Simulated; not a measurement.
# CrCuSe2 (R3m): equation of state

An exercise on one series of results from a longer session: the logs are not shown, and one member is left open.

Computed with an electronic-structure code (DFT PBE+U (U_eff = 3.7 eV on Cr 3d), scalar-relativistic, plane waves, PAW, unless a step's input says otherwise).

These runs use a low cutoff (300 eV) and a coarse mesh on purpose, to show what cheap settings give: their numbers aren't properties of the material.

## Starting point

The structure is trigonal, space group R3m (No. 160). The conventional cell has a = 3.827 Å, b = 3.827 Å, c = 19.245 Å, α = 90.00°, β = 90.00°, γ = 120.00°. Cr (site symmetry 3m) is surrounded by 6 Se at 2.57 to 2.74 Å and 1 Cu at 2.76 Å. Cu (site symmetry 3m) has 4 Se at 2.34 to 2.48 Å as nearest neighbours. Se (site symmetry 3m) is surrounded by 1 Cu at 2.34 Å and 3 Cr at 2.57 Å. Se (site symmetry 3m) has 3 Cu at 2.48 Å and 3 Cr at 2.74 Å as nearest neighbours.

As a file:

```cif
data_structure
_symmetry_space_group_name_H-M 'R3m:H'
_symmetry_Int_Tables_number 160
_cell_length_a 3.8270
_cell_length_b 3.8270
_cell_length_c 19.2452
_cell_angle_alpha 90.000
_cell_angle_beta 90.000
_cell_angle_gamma 120.000
_cell_volume 244.10
loop_
_atom_site_label
_atom_site_type_symbol
_atom_site_symmetry_multiplicity
_atom_site_Wyckoff_symbol
_atom_site_fract_x
_atom_site_fract_y
_atom_site_fract_z
_atom_site_occupancy
Cr1 Cr 3 a 0.00000 0.00000 0.00388 1
Cu1 Cu 3 a 0.66667 0.33333 0.19387 1
Se1 Se 3 a 0.66667 0.33333 0.07207 1
Se2 Se 3 a 0.00000 0.00000 0.25284 1
```

An earlier run at PBE+U (U_eff = 3.7 eV on Cr 3d) left this cell at 20.341 Å³/atom and 0.01 GPa (6×6×6 mesh).

Volume factors to run: 0.980, 1.020, 0.960, 1.040.

Set-up of the first run:

Contents of input.yaml:

```yaml
crystal:
  lattice:
    - [1.9006377193, 1.0973336988, 6.3719971771]
    - [-1.9006377193, 1.0973336988, 6.3719971771]
    - [0.0, -2.1946673977, 6.3719971771]
  atoms:
    - { symbol: Cr, position: [-0.0038839286, -0.0038839286, -0.0038839286], spin: 3.81 }
    - { symbol: Cu, position: [0.1394589077, 0.1394589077, 0.1394589077], spin: -0.17 }
    - { symbol: Se, position: [0.2612601145, 0.2612601145, 0.2612601145] }
    - { symbol: Se, position: [0.7471649065, 0.7471649065, 0.7471649065] }
basis:
  ecutwfc: 300
  ecutrho_ratio: 4
kpoints:
  mp_grid: { grid: [6, 6, 6] }
hamiltonian:
  xc: pbe
  hubbard:
    sites:
      - { species: Cr, l: d, u_eff: 3.7, starting_ns: start.occupation_matrices }
    ns_hold: { iters: 6 }
scf:
  occupations: { method: gaussian, width: 0.05 }
  lower_state_search: "off"
output:
  forces: true
  stress: true
  eigenvalues: true
  populations: true
magnetization:
  spin_polarized: true
relax:
  f_tol: 0.01
  max_steps: 40
  cell: { stress_tol: 0.1, fix: [volume] }
```

The open shells start from the occupation matrices of the run at the neighbouring geometry (file start.occupation_matrices).

Command:

```sh
$ dft run input.yaml --threads 1 --pin off --max-ram 2560MiB --backend cpu --events-out ev --progress --plain --runs-dir out
```

Steps of the session up to this table: Scaling the volume by 0.980; Volume × 1.020; Volume × 0.960; Scaling the volume by 1.040.

One of the session's tables, all rows but one given; the rest of the session is left out.

It belongs to the step «Energy and pressure against volume». 

| volume (Å³/atom) | energy (meV/atom) | pressure (GPa) | moment of atom 1 (μB) |
| --- | --- | --- | --- |
| 19.528 | 6.65 | 2.76 | 3.39 |
| 19.934 | 2.57 | 1.32 | 3.43 |
| 20.341 | 0.00 | 0.01 | 3.46 |
| 20.748 | ? | ? | ? |
| 21.155 | 7.24 | -2.14 | 3.53 |

**Question.** Estimate the row for volume (Å³/atom) = 20.748.

Worked estimate for «energy (meV/atom)». A straight line through the neighbours (20.341, 0.00) and (21.155, 7.24) gives 0.00 + (7.24 − 0.00) × (20.748 − 20.341) / (21.155 − 20.341) = 3.62; a parabola fitted to 3 rows on both sides gives 1.56.

The run gave: energy (meV/atom): 0.97; pressure (GPa): -1.15; moment of atom 1 (μB): 3.50. In «energy (meV/atom)» the line misses by +2.65 and the parabola by +0.59.

Limits of these values: Warnings in the runs' records: filled band counts differ across k points, cutoff below recommended, stability check not made.

Time and hardware: 5 of the runs behind this (inputs of 4 atoms) needed 4.7 to 7.9 min of wall time each (median 6.5 min), on one thread of AMD EPYC (Zen 3). The hosts were shared with other jobs. The program was a development build.
